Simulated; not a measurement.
HgS:

```
Hg S
1.0
     0.00000    2.92585    2.92585
     2.92585    0.00000    2.92585
     2.92585    2.92585    0.00000
Hg S
1 1
Cartesian
  0.0000 0.0000 0.0000
  4.3888 4.3888 4.3888
```

Measurements of this composition are mostly on another form, of space group No. 152.

```yaml
Program: an electronic-structure code
Task: relaxation of cell and atoms
Functional: HSE03
Potentials_or_basis: built-in PAW
Cutoff: "420 eV (not typed: the program's choice for these potentials)"
k_mesh: 4 × 4 × 4
Occupations: fermi-dirac, width 0.05 eV
Spin: no spin polarisation
```

At the start: volume 25.05 Å³/atom.

Where does the relaxation end?

It ends after 4 steps and the volume is 26.15 Å³/atom (+4.4 %); space group F-43m (No. 216, to 0.05 Å).

The path:
```tsv
step	energy change (eV)	largest force (eV/Å)	volume (Å³)
1	0.0000	0.0000	50.09
2	-0.0172	0.0000	52.41
3	-0.0173	0.0000	52.31
4	-0.0182	0.0000	52.31
```

Final structure:
```yaml
crystal:
  lattice:
    - [0.00000, 2.96836, 2.96836]
    - [2.96836, 0.00000, 2.96836]
    - [2.96836, 2.96836, 0.00000]
  atoms:
    - { symbol: Hg, position: [0.00000, 0.00000, 0.00000] }
    - { symbol: S, position: [0.75000, 0.75000, 0.75000] }
```

Caveat: the k mesh is coarse (spacing up to 0.46 Å⁻¹), so the values aren't converged, least of all with exact exchange; the plane-wave basis is chosen anew once the cell has moved, so the energies of steps on either side of that aren't comparable; the PAW data sets come from PBE, with cores solved anew for the run's functional, which leaves a small shift of forces and pressure.

The HSE03 cell relaxation behind this (2 atoms in its input) needed 64 s of wall time on 2 threads of Intel Xeon at 2.5 GHz (Skylake/Cascade Lake), with a peak memory of 0.71 GiB. The command was `dft run input.yaml --threads 2 --pin off --max-ram 5632MiB --backend cpu --events-out ev --progress --plain --runs-dir out`. The host was shared with other jobs. The program was a development build.
